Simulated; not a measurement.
# Strain response of Si₇Ge

All numbers below come from an electronic-structure code, DFT PBE, scalar-relativistic, plane waves, PAW. (420 eV cutoff, 8×8×8 k-mesh, Gaussian smearing of 0.02 eV, no spin polarisation)

Reference structure (relaxed):

```xyz
8
Lattice="5.5007 0.0000 0.0000 0.0000 5.5007 0.0000 0.0000 0.0000 5.5007" Properties=species:S:1:pos:R:3 pbc="T T T"
Si    1.3911    1.3911    1.3911
Si    0.0000    2.7504    2.7504
Si    2.7504    2.7504    0.0000
Si    2.7504    0.0000    2.7504
Si    4.1096    1.3911    4.1096
Si    4.1096    4.1096    1.3911
Si    1.3911    4.1096    4.1096
Ge    0.0000    0.0000    0.0000
```

Deformation: shear that moves c along a by the strain times its height over the a-b plane, the cell held and the atoms relaxed, all within the symmetry that the strain leaves. Energies are extrapolated to zero smearing. Gaps are Kohn–Sham gaps, read on the k-mesh where the zone wasn't searched.

| strain (%) | ΔE (meV/atom) | a (Å) | b (Å) | c (Å) | gap (eV) |
| --- | --- | --- | --- | --- | --- |
| +0.0 | 0.0 | 5.501 | 5.501 | 5.501 | 0.42 |
| +2.0 | 1.9 | 5.501 | 5.501 | 5.502 | 0.31 |
| +4.0 | 7.5 | 5.501 | 5.501 | 5.505 | 0.17 |
| +6.0 | 16.9 | 5.501 | 5.501 | 5.511 | 0.01 |
| +8.0 | 29.9 | 5.501 | 5.501 | 5.518 | metal |
| +12.0 | 66.0 | 5.501 | 5.501 | 5.540 | metal |

Problem. What stiffness (1/V) d²E/dε² at zero strain does a cubic fit over all points give?

Solution. A cubic fit gives (1/V) d²E/dε² = 77 GPa at zero strain (the shear constant for this plane and direction).

Cost: 6 runs of about 9.4 core-minutes in all, on Intel Xeon 6975P-C (Granite Rapids) (shared hosts).